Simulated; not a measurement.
# GaSn3 under changes of volume

One of the cells (25.449 Å³/atom); the others are scaled copies at fixed shape and fractional positions:

```
Sn Ga
1.0
     0.00000    3.70596    3.70596
     3.70596    0.00000    3.70596
     3.70596    3.70596    0.00000
Sn Ga
3 1
Direct
  0.50000 0.50000 0.50000
  0.75000 0.75000 0.75000
  0.25000 0.25000 0.25000
  0.00000 0.00000 0.00000
```

The cell comes from a database or a generator and needn't be the stable form of this composition.

- Program: an electronic-structure code
- Functional: PBE
- Potentials or basis: built-in PAW
- Cutoff: 420 eV (not typed: the program's choice for these potentials)
- k mesh: 6 × 6 × 6
- Occupations: fermi-dirac, width 0.05 eV
- Spin: no spin polarisation

```tsv
volume (Å³/atom)	energy over the lowest point (meV/atom)	pressure (GPa)
23.922	36.09	5.3
24.431	21.20	3.9
24.940	10.56	2.7
25.449	?	?
25.958	0.33	0.6
26.467	0.00	-0.3
26.976	2.34	-1.1
```

**Question.** What does the run at 25.449 Å³/atom give?

**Answer.** Energy over the lowest point 3.73 meV/atom; pressure 1.6 GPa.

Worked out: A Birch-Murnaghan fit of order 3 (a polynomial in V^(-2/3)) to the other rows has its minimum at 26.27 Å³/atom with B0 = V·E''(V) = 46 GPa and B' = 4.8. It gives 3.75 meV/atom at 25.449 Å³/atom, against the run's 3.73, and -dE/dV = 1.6 GPa, against 1.6.

Energies are extrapolated to zero smearing.

Timing: 7 timed runs behind this (PBE single point; inputs of 4 atoms) took 1.2 to 1.8 s of wall time each (median 1.4 s), on 2 threads of Intel Xeon Platinum 8581C (Emerald Rapids). Launch command: `dft run input.yaml --threads 2 --pin off --max-ram 5120MiB --backend cpu --events-out ev --progress --plain --runs-dir out`. The hosts were shared with other jobs. The program was a development build.
